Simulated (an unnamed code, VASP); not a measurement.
Ag2O in VASP and in the unnamed code

```
Ag O
1.0
     4.52928    0.00000    0.00000
     0.00000    4.52928    0.00000
     0.00000    0.00000    4.71800
Ag O
4 2
Direct
  0.75000 0.25000 0.75000
  0.75000 0.75000 0.25000
  0.25000 0.75000 0.75000
  0.25000 0.25000 0.25000
  0.50000 0.50000 0.50000
  0.00000 0.00000 0.00000
```

Change from the starting cell: strain = -0.04.

Alike in both runs: task relaxation of the atoms; functional PBE; k mesh 5 × 5 × 5; occupations fermi-dirac, width 0.05 eV; no spin polarisation.

```csv
,VASP,unnamed code
version,VASP 6.6.1,unnamed code
potentials or method,"VASP PAW PBE potentials, release 64 (Ag, O)",unnamed-code PAW
plane-wave cutoff (eV),520,420
valence electrons in the cell,56,88
```

|  | VASP | unnamed code | unnamed code less VASP |
| --- | --- | --- | --- |
| gap on the k mesh at the Fermi level, each at its own relaxed structure (eV) | 0.14 | 0.13 | -0.007 |

The two sets of potentials don't hold the same shells in valence.

Caveats: the relaxation stopped at its first step, so nothing moved; an odd mesh through Γ misses points on the zone boundary, where band edges often lie (VASP); odd divisions of the mesh miss points on the zone boundary, where band edges often lie, so the gap on the mesh can be too wide (unnamed code).

Cost of the runs:

- unnamed code: 2.6 s of wall time on 2 threads of an Arm Neoverse V2, started by `dft run input.yaml --threads 2 --pin off --max-ram 5632MiB --backend cpu --events-out ev --progress --plain --runs-dir out`.

Each run was timed once on a host shared with other jobs, which can slow it. The unnamed code's time covers its whole relaxation. The unnamed code was a development build.
